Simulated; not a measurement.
## AgPt3 under changes of volume

One of the cells (14.830 Å³/atom); the others are scaled copies at fixed shape and fractional positions:

```
Pt Ag
1.0
     3.90000    0.00000    0.00000
     0.00000    3.90000    0.00000
     0.00000    0.00000    3.90000
Pt Ag
3 1
Direct
  0.50000 0.50000 0.00000
  0.50000 0.00000 0.50000
  0.00000 0.50000 0.50000
  0.00000 0.00000 0.00000
```

```yaml
Program: an electronic-structure code
Functional: r2SCAN
Potentials_or_basis: built-in PAW
Cutoff: "500 eV (not typed: the program's choice for these potentials)"
k_mesh: 7 × 7 × 7
Occupations: fermi-dirac, width 0.05 eV
Spin: no spin polarisation
```

```csv
volume (Å³/atom),energy over the lowest point (meV/atom),pressure (GPa)
13.940,157.43,34.4
14.237,101.40,26.4
14.533,59.24,19.4
14.830,29.36,13.2
15.126,?,?
15.423,0.92,2.8
15.720,0.00,-1.5
```

Task: What does the run at 15.126 Å³/atom give?

Result: Energy over the lowest point 10.33 meV/atom; pressure 7.6 GPa.

Worked out: A Birch-Murnaghan fit of order 3 (a polynomial in V^(-2/3)) to the other rows has its minimum at 15.60 Å³/atom with B0 = V·E''(V) = 224 GPa and B' = 5.4. It gives 10.35 meV/atom at 15.126 Å³/atom, against the run's 10.33, and -dE/dV = 7.6 GPa, against 7.6.

Energies are extrapolated to zero smearing.

Caveats: the PAW data sets come from PBE, with cores solved anew for the run's functional, which leaves a small shift of forces and pressure.

Cost: 7 timed runs behind this (r2SCAN single point; inputs of 4 atoms) took 4 to 5.4 s of wall time each (median 4.4 s), on 2 threads of Arm Neoverse V1. Launch command: `dft run input.yaml --threads 2 --pin off --max-ram 5632MiB --backend cpu --events-out ev --progress --plain --runs-dir out`. The hosts were shared with other jobs. The program was a development build.
